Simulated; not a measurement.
Runs of the program on CdS. Symmetry: P3m1, No. 156, trigonal system. Conventional cell: a = 4.261 Å, b = 4.261 Å, c = 5.804 Å, α = 90.00°, β = 90.00°, γ = 120.00°. Cd (site symmetry 3m) is surrounded by 3 S at 2.46 Å. S (site symmetry 3m) has 3 Cd at 2.46 Å as nearest neighbours. Measurements of this composition are mostly on another form, of space group No. 186.

```csv
task,level,cell,smearing,gap on the mesh (eV),pressure (GPa),relaxed volume (Å³/atom)
single point,PBE,as given,gaussian 0.029 eV,1.47,-0.2,-
relaxation of cell and atoms,revPBE+D3(BJ),relaxed,fermi-dirac 0.05 eV,none,0.0,20.29
relaxation of cell and atoms,revPBE+D4,relaxed,fermi-dirac 0.05 eV,none,0.0,(b)
relaxation of cell and atoms,BLYP+D3(BJ),relaxed,fermi-dirac 0.05 eV,none,0.0,20.86
relaxation of cell and atoms,RPBE+D3(BJ),relaxed,fermi-dirac 0.05 eV,(a),0.0,17.89
```

Alike in all rows: potentials or basis built-in PAW; no spin polarisation; k mesh 7 × 7 × 5; cutoff (eV) 420.

Task: Fill in the values left out.

Result: (a) 0.40; (b) 20.42.

Caveats: the volume moved by over 15 % (some runs); the plane-wave basis is chosen anew once the cell has moved, so the energies of steps on either side of that aren't comparable (some runs); the PAW data sets come from PBE, with cores solved anew for the run's functional, which leaves a small shift of forces and pressure (some runs); pairwise dispersion overbinds metals, which lowers pressure and volume (some runs); odd divisions of the mesh miss points on the zone boundary, where band edges often lie, so the gap on the mesh can be too wide (some runs).

A k mesh can miss the band edges, and the runs leave out spin-orbit coupling on Cd.

A gap of «none» marks a metal or a gap under the smearing width.

Wall times with 2 atoms in the input: PBE single point, 1.9 s; BLYP+D3(BJ) cell relaxation, 27 s; revPBE+D4 cell relaxation, 27 s; RPBE+D3(BJ) cell relaxation, 28 s; revPBE+D3(BJ) cell relaxation, 29 s. They ran on 2 threads of Intel Xeon 6975P-C (Granite Rapids). Launch command: `dft run input.yaml --threads 2 --pin off --max-ram 5632MiB --backend cpu --events-out ev --progress --plain --runs-dir out`. This isn't a like-for-like benchmark. The hosts were shared, and the program was a development build.
